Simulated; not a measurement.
**RuN: equation of state with LDA**

Crystal: RuN.

```xyz
2
Lattice="0.0000 2.2821 2.2821 2.2821 0.0000 2.2821 2.2821 2.2821 0.0000" Properties=species:S:1:pos:R:3 pbc="T T T"
Ru    0.0000    0.0000    0.0000
N     1.1411    1.1411    1.1411
```

The cell comes from a database or a generator and needn't be the stable form of this composition.

* Program: an electronic-structure code
* Task: equation of state
* Functional: LDA
* Potentials or basis: all-electron LAPW, scalar-relativistic
* Basis error allowed: 0.001 eV/atom
* k mesh: 10 × 10 × 10
* Occupations: fermi-dirac, width 0.05 eV
* Spin: no spin polarisation

```
Equilibrium volume : 11.18 Å³/atom (rough: see the caveat)
Bulk modulus       : 308 GPa (rough)
```

Energy against volume, from the lowest point:
```
volume (Å³/atom)  energy (meV/atom)
          11.173               0.00
          11.410               4.51
          11.648              17.69
          11.886              38.55
          12.123              66.25
          12.361             100.01
          12.599             139.14
```

All runs of the series together: 2.4 min on 1 thread of Intel(R) Xeon(R) Processor @ 2.70GHz, on a shared host.

Caveat: the minimum lies near or beyond the end of the volumes run.
